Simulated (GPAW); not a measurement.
Runs of GPAW 26.7.0 on NiO. Symmetry: Fm-3m, No. 225, cubic system. The conventional cell has a = 4.172 Å, b = 4.172 Å, c = 4.172 Å, α = 90.00°, β = 90.00°, γ = 90.00°. Ni (site symmetry m-3m) has 6 O at 2.09 Å as nearest neighbours. O (site symmetry m-3m) is surrounded by 6 Ni at 2.09 Å. 

```csv
task,level,potentials or basis,cell,k mesh,smearing,optimizer,fmax,max steps,target pressure,convergence,gap on the mesh (eV),pressure (GPa),moment (μB),relaxed volume (Å³/atom)
single point,RPBE,"the program's PAW data sets (release 1.2.1) made for this functional, pw",as given,11 × 11 × 11,gaussian 0.1 eV,-,-,-,-,-,none,(b),1.82,-
relaxation of cell and atoms,revPBE+D3(BJ),"the program's PAW data sets (release 1.2.1) made for this functional, pw",relaxed to -2 GPa,11 × 11 × 11,fermi-dirac 0.05 eV,FIRE,0.05 eV/Å,100,-2 GPa,density=1e-05 forces=0.0001,none,-1.9,1.87,-
relaxation of cell and atoms,RPBE+D4,"the program's PAW data sets (release 1.2.1) made for this functional, pw",relaxed,11 × 11 × 11,fermi-dirac 0.05 eV,FIRE,0.02 eV/Å,60,-,density=1e-05 forces=0.0001,none,0.2,1.88,(a)
band structure,r4SCAN,"GPAW PAW data sets (gpaw-data 1.2.1), pw",as given,8 × 8 × 8,fermi-dirac 0.05 eV,-,-,-,-,-,0.55,6.1,2.00,-
relaxation of cell and atoms,BLYP+D3(BJ),"PAW data sets generated in the run's folder for this functional, pw",relaxed,11 × 11 × 11,fermi-dirac 0.05 eV,BFGS,0.02 eV/Å,60,-,density=1e-05 forces=0.0001,none,0.0,1.77,9.44
```

Alike in all rows: spin collinear, ferromagnetic start; cutoff (eV) 800.

Fill in the values left out.

(a) 9.45; (b) 17.6.

Caveats: the stock nickel data set gives pressures a few GPa off other programs; a cell with one magnetic atom can't hold antiferromagnetic order, which such compounds often take; semilocal functionals often make such compounds metallic where correlation or magnetic order opens a gap, which also shifts bond lengths (some runs); each step starts from the last one's moments, so a moment once lost doesn't come back (some runs); the real-space grid changes only in steps as the cell moves (some runs); pairwise dispersion overbinds metals, which lowers pressure and volume (some runs); so large a pressure means that the cell lies far from this level's equilibrium, or that cutoff or potentials fall short (some runs).

A gap of «none» marks a metal or a gap under the smearing width.

Runs at the PBE level aren't shown here.

Wall-clock times with 2 atoms in the input: RPBE single point, 67 s; BLYP+D3(BJ) cell relaxation, 2.6 min; r4SCAN band structure, 3.1 min; revPBE+D3(BJ) cell relaxation, 3.2 min; RPBE+D4 cell relaxation, 26 min. They ran on one thread of Arm Neoverse V1. Each time covers all that its run computed. The hosts were shared, so the times are rough.
